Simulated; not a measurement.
## Calculated ³⁷Cl nuclear quadrupole resonance for RbMgCl3

Cell: a Materials Project structure (computed, not necessarily an observed phase), atoms as given.

Space group P6_3/mmc (No. 194); a = 7.0954, c = 11.8695 Å, γ = 120.00°.

```csv
site,Wyckoff,site symmetry,x,y,z
Rb1,2a,-3m.,0.0000,0.0000,0.0000
Rb3,2d,-6m2,0.3333,0.6667,0.7500
Mg,4f,3m.,0.3333,0.6667,0.1182
Cl9,6g,.2/m.,0.5000,0.0000,0.0000
Cl15,6h,mm2,0.1741,0.3481,0.2500
```

One atom of each set is listed.

All values are calculated (DFT, r2SCAN, plane waves and PAW, scalar-relativistic, 500 eV cutoff, Γ-centred 5×5×3 k-points, Fermi–Dirac smearing 0.02 eV), not measured.

³⁷Cl: I = 3/2, Q = -63.93 mb (year-2017 value). Static lattice, zero field.

(1) At which frequencies do the ³⁷Cl NQR lines lie?

(2) And for ³⁵Cl (I = 3/2, Q = -81.12 mb) on Cl9?

Results:

(1) For I = 3/2 there is one line, ν = (|C_Q|/2)(1 + η²/3)^½.

```tsv
site	atoms	V_zz (10²¹ V/m²)	C_Q (MHz)	η	line frequencies (MHz)
Cl9	6	7.98	-12.3	0.06	6.17
Cl15	6	-4.74	7.32	0.09	3.67
```

(2) C_Q scales with Q to -15.6 MHz, with lines at 7.83 MHz.

At Cl9 V_zz points along the line of its two bonds (within 1°). At Cl15 V_zz stands upright on the plane of its two bonds (within 1°).

Hardware: 1 thread of Arm Neoverse V1 (aarch64; 8 cores open to the job, memory cap 2.5 GiB, no GPU), a shared host with a load of 0.6 a core. Wall time 93 s, CPU time 93 s, peak memory 1.9 GiB.
